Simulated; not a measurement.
**SnO2: the gap under strain**

SnO2, P4_2/mnm, a = 4.759 Å, c = 3.201 Å. The program: r2SCAN, PAW, 500 eV, Γ-centred 6×6×8 mesh on 6 atoms, Gaussian smearing 0.02 eV; no spin polarisation. Series: biaxial strain in the a-b plane, c and atoms relaxed; x is the strain in per cent. The gap is sought over the whole zone.

```
x (%) gap y (eV)
 -4.5           ?
 -3.0       2.089
 -1.5       1.927
  0.0       1.769
  1.5       1.623
  3.0       1.496
  4.5       1.394
```

**Question.** Fit y = E0 + c1 x + c2 x² to the other rows, give the deformation potential for this strain, and predict the missing gap.

**Answer.** Least squares on the rows shown. y = 1.7663 − 0.098648 x + 0.0033651 x². The deformation potential is 100 c1 = -9.86 eV per unit strain. At x = -4.5 the fit asked for gives 2.278 eV. The run gave 2.251 eV, so the fit is 0.027 eV too high, 3.2 % of the span of the series, against an rms of 0.004 eV on the fitted rows. The row lies outside the fitted range. With a term in x³ added, a fit to the same known rows predicts 2.249 eV, so most of the miss is curvature that the known rows already hold. The records add, with no proof that it causes the miss: the conduction bottom alone leaves its trend there, by 0.03 eV and at the same point of the zone, as when another band takes over that edge.

Semilocal functionals give gaps under the measured ones; changes of the gap mostly carry over better.

Cost: 14 of the runs behind this (inputs of 6 atoms) needed 17 s to 2.2 min of wall time each (median 43 s), on one thread of Arm Neoverse V1 or Intel Xeon at 2.5 GHz (Skylake/Cascade Lake). Of these: r2SCAN single point, 17 s; r2SCAN cell relaxation (6 runs), 1.7 to 2.2 min each. The times give a sense of scale, and aren't a controlled comparison. The hosts were shared with other jobs. The program was a development build.
